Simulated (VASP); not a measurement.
Crystal: TlCu2S2 (Thalcusite).

```
Tl Cu S
1.0
    -1.88855    1.88855    6.68955
     1.88855   -1.88855    6.68955
     1.88855    1.88855   -6.68955
Tl Cu S
1 2 2
Direct
  0.00000 0.00000 0.00000
  0.25000 0.75000 0.50000
  0.75000 0.25000 0.50000
  0.64000 0.64000 0.00000
  0.36000 0.36000 0.00000
```

Base run:

- Program: VASP 6.6.1
- Functional: PBE
- Potentials or basis: VASP PAW PBE potentials, release 64 (Tl_d, Cu, S)
- Cutoff: 520 eV
- k mesh: 7 × 7 × 7
- Occupations: fermi-dirac, width 0.05 eV
- Spin: no spin polarisation

Its results: pressure -0.4 GPa; largest force 0.728 eV/Å.

Task: After a change of settings the same cell gave: pressure -7.3 GPa; largest force 1.123 eV/Å. Which change was it?
A. functional from PBE to BLYP
B. functional from PBE to revPBE
C. functional from PBE to LDA; potentials or basis from VASP PAW PBE potentials, release 64 (Tl_d, Cu, S) to VASP PAW LDA potentials, release 64 (Tl_d, Cu, S)
D. functional from PBE to PW91

Result: C.

Caveats: the run has no spin polarisation; forces of over 1 eV/Å show positions far from the minimum, so gaps and moduli don't describe the material at rest (some runs).

Cost: 9 timed runs behind this (inputs of 5 atoms) took 12 to 45 min of wall time each (median 13 min), on one MPI rank of Intel Xeon 6975P-C (Granite Rapids). For example: LDA band structure, 12 min; PBE band structure, 13 min; BLYP band structure, 14 min; revPBE band structure, 14 min. This isn't a like-for-like benchmark. The hosts were shared, so the times are rough.
